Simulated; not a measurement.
The geometry is COD entry 1011380, unchecked; take it as a test cell. It is an old determination, and later ones may differ. The listed cell was then made from it by scaling, straining or moving an atom.

An input for Li$_{3}$Sb: DFT, LDA, all-electron PAW with datasets made for the crystal, scalar-relativistic.

Command: `dft run input.yaml --threads 1 --pin off --max-ram 4096MiB --backend cpu --events-out ev --progress --plain --runs-dir out` The run took 3.8 s on 1 thread of Intel(R) Xeon(R) 6975P-C (Granite Rapids) (shared host), peak memory 0.52 GiB.

```yaml
crystal:
  lattice:
    - [0.0, 3.2125526435, 3.2125526435]
    - [3.2125526435, 0.0, 3.2125526435]
    - [3.2125526435, 3.2125526435, 0.0]
  atoms:
    - { symbol: Li, position: [0.5, 0.5, 0.5] }
    - { symbol: Li, position: [0.25, 0.25, 0.25] }
    - { symbol: Li, position: [0.75, 0.75, 0.75] }
    - { symbol: Sb, position: [0.0, 0.0, 0.0] }
kpoints:
  mp_grid: { grid: [11, 11, 11] }
scf:
  occupations: { method: fermi_dirac, width: 0.08 }
hamiltonian:
  xc: lda
  pseudopotentials: { kind: all_electron, datasets: crystal }
output:
  forces: true
  stress: true
  eigenvalues: true
  efg: { contact_densities: true }
```

Set-up and iterations as logged by the program (the results part is left out, to be predicted):

```
hamiltonian.pseudopotentials.datasets: crystal makes datasets for this crystal and solves the spheres of its atoms anew in each pass: cutoff 140.0 eV, the density's 980.0 eV; for an error of 0.50 meV an atom under PBE, 2.0 meV for the cell; an energy difference from a run of another recipe may be off by several times the error for the cell, under r2SCAN by more, where some 0.1 meV an atom stays at smaller errors; Li in spheres of 1.376 Å, 1 of its electrons in bands, 2 on its site; Sb in spheres of 1.376 Å, 5 of its electrons in bands, 10 on its site; only band paths and densities of states list, in semicore columns, the levels of the semicore shells that are solved separately: 1s of Li, 4d of Sb
Engine: dft
Pseudopotentials: kind: all_electron
Pseudopotential: Li, paw, valence charge 3, recommended cutoff 140 eV (normal), Koelling and Harmon's equation, gaussian nucleus
Pseudopotential: Sb, paw, valence charge 15, recommended cutoff 140 eV (normal), Koelling and Harmon's equation, gaussian nucleus
Functional definition: SPW92
  exchange = slater_x
  correlation = pw_c
Crystal: 4 atoms, lattice volume = 66.310 Å³
Basis set: ecut = 140 eV, 259 PW (Γ)
Bands: 8, of which v1, the nominal top of the filled ones, is band 4 counted from 1 (3 counted from 0)
Symmetry: 48 space group operations
Space group: Fm-3m (ITA 225), of the structure as read, at distance tolerance 4.0e-5 Å
k-points: 56 of 1331
Non-local potential: Li, projectors of the file, l = 0: 1, l = 1: 1
Non-local potential: Sb, projectors of the file, l = 0: 1, l = 1: 1
PAW form: soft (Blöchl's): semilocal exchange-correlation on the pseudo side does not see the compensation charge
PAW one-centre angular grid: Li, 110 points (default); XC on its mesh's 2121 points in the sphere
PAW one-centre angular grid: Sb, 110 points (default); XC on its mesh's 1863 points in the sphere
Initial density: superposition of atomic densities (neutral atoms: chi_scale 0, normalization atom)
Initial wavefunctions: pseudopotential atomic-orbital guess
Functional: x = slater, c = lda
iter 1 solved again at ethr=3.34e-3 eV; its pass at ethr=1.00e-1 eV (dr2=2.67e-1 eV) is discarded
SCF iter   1: F=—  HF=-176827.498687 eV  |F-HF|=—  |Δ(HF+E_count)|=         —  Δρ=1.75e-2  dr2=2.90e-1  ethr=3.34e-3  ⟨swp⟩=4.4  Hψ=3422  notcnv=0
SCF iter   2: F=—  HF=-176827.437206 eV  |F-HF|=—  |Δ(HF+E_count)|=   6.15e-2  Δρ=6.86e-3  dr2=3.38e-2  ethr=3.34e-3  ⟨swp⟩=2.9  Hψ=970  notcnv=0  defer=3
iter 3 solved again at ethr=3.60e-5 eV; its pass at ethr=4.22e-4 eV (dr2=2.88e-3 eV) is discarded
SCF iter   3: F=—  HF=-176827.436426 eV  |F-HF|=—  |Δ(HF+E_count)|=   7.80e-4  Δρ=1.34e-3  dr2=3.00e-3  ethr=3.60e-5  ⟨swp⟩=2.0  Hψ=1935  notcnv=0  defer=2
SCF iter   4: F=—  HF=-176827.435045 eV  |F-HF|=—  |Δ(HF+E_count)|=   1.38e-3  Δρ=4.02e-4  dr2=2.18e-4  ethr=3.60e-5  ⟨swp⟩=3.1  Hψ=911  notcnv=0  defer=1
SCF iter   5: F=—  HF=-176827.434918 eV  |F-HF|=—  |Δ(HF+E_count)|=   1.27e-4  Δρ=1.14e-4  dr2=9.52e-6  ethr=2.72e-6  ⟨swp⟩=3.0  Hψ=1210  notcnv=0  defer=1
SCF iter   6: F=—  HF=-176827.434903 eV  |F-HF|=—  |Δ(HF+E_count)|=   1.46e-5  Δρ=1.07e-5  dr2=4.92e-8  ethr=1.19e-7  ⟨swp⟩=2.9  Hψ=768  notcnv=0
SCF iter   7: F=-176827.434903 eV  HF=-176827.434903 eV  |F-HF|=3.93e-9  |Δ(HF+E_count)|=   2.94e-7  Δρ=1.91e-6  dr2=2.85e-9  ethr=6.15e-10  ⟨swp⟩=3.4  Hψ=939  notcnv=0
```

(1) What pressure will this run report?

Results:

(1) -0.72 GPa (positive in compression).
